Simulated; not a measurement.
SiF4 (started from an entry of an open crystallographic database), relaxed with r2SCAN+rVV10: space group I-43m (No. 217), cubic; a = 5.242 Å in the conventional setting, 14.40 Å³ an atom. Si has 4 F at 1.56 Å; F has 1 Si at 1.56 Å. The primitive cell holds 5 atoms in 72.00 Å³. The values are computed, spin-unpolarised, and not measurements.

Computed values: PBE gives a gap of 7.96 eV and PBE0 (25 % exact exchange) 11.10 eV; one over PBE's mean ε∞ is 0.567. HSE06 (4×4×4) gives a least gap of 10.31 eV and a least direct gap of 11.13 eV. r2SCAN's ε∞ is 1.72.

Task: Taking the gap as linear in the share of unscreened exchange, estimate the gap of the hybrid whose share is 1/ε∞.

Result: The slope is (11.10 − 7.96)/0.25 = 12.56 eV per unit share, so E_g ≈ 7.96 + 12.56 × 0.567 = 15.08 eV. The run with that share gives 15.17 eV (4×4×4 mesh), +0.09 eV from the straight line.

Task: At what wavelength does absorption set in by HSE06, excitons left aside?

Result: λ = 1239.84 eV nm/E: 120 nm for the least gap, where it needs phonons and is weak, and 111 nm for direct transitions. That lies in the ultraviolet, so by this gap the crystal is transparent to visible light.

Task: What refractive index and reflectivity at normal incidence follow, below the gap and above the phonons?

Result: n = √1.72 = 1.311; R = ((n − 1)/(n + 1))² = (0.311/2.311)² = 1.8 % a face.

The meshes of the hybrids are coarse, so their gaps aren't converged to the digits shown.

Cost: 9 timed runs behind this (inputs of 5 atoms) took 2.6 to 43 s of wall time each (median 13 s), on 2 threads of AMD EPYC 7R13 (Zen 3), plus one NVIDIA H100 GPU for 3 of the runs. Of these: PBE band structure, 4 s on 2 threads; r2SCAN+rVV10 relaxation, 43 s on 2 threads. The times give a sense of scale, and aren't a controlled comparison. The hosts were shared, so the times are rough. The program was a development build.
